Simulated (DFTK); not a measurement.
Crystal: Li2S.

```
CELL_PARAMETERS angstrom
0.00000 2.84450 2.84450
2.84450 0.00000 2.84450
2.84450 2.84450 0.00000
ATOMIC_POSITIONS crystal
S 0.00000 0.00000 0.00000
Li 0.75000 0.75000 0.75000
Li 0.25000 0.25000 0.25000
```

| Quantity | Value |
| --- | --- |
| Program | DFTK 0.8.2 |
| Task | single point |
| Functional | PBEsol |
| Potentials or basis | dojo.nc.sr.pbesol.v0_4_1.standard.upf (PBEsol) |
| Cutoff | 1007 eV |
| k mesh | 8 × 8 × 8 |
| Occupations | fermi-dirac, width 0.05 eV |
| Spin | no spin polarisation |

On this cell: pressure -0.8 GPa; largest force zero by symmetry; band gap on the k mesh 3.22 eV, indirect (least direct gap 4.12 eV).

The same run follows on a disturbed copy (atoms moved at random, drawn with an rms of 0.05 Å):

```
S Li
1.0
     0.00000    2.84450    2.84450
     2.84450    0.00000    2.84450
     2.84450    2.84450    0.00000
S Li
1 2
Direct
  0.00031 0.99598 0.01572
  0.73735 0.74867 0.74925
  0.24848 0.25826 0.24479
```

What does the disturbed cell give?

The energy moves by +5.0 meV/atom; pressure -0.6 GPa; largest force 0.284 eV/Å; band gap on the k mesh 3.17 eV, indirect (least direct gap 4.07 eV).

Forces on the atoms (eV/Å):
```
S   -0.094 -0.268  0.012
Li   0.072  0.167  0.086
Li   0.022  0.101 -0.098
```

Stress tensor (GPa, compression positive):
```
-0.60 -0.13 -0.08
-0.13 -0.68 -0.06
-0.08 -0.06 -0.55
```

A k mesh can miss the band edges.

Timing: of two timed runs behind this (PBEsol single point; inputs of 3 atoms), the shorter needed 74 s of wall time and the longer 14 min, on one thread of Intel Xeon 6975P-C (Granite Rapids). Launch command: `julia --threads=1 run.jl`. The hosts were shared with other jobs.
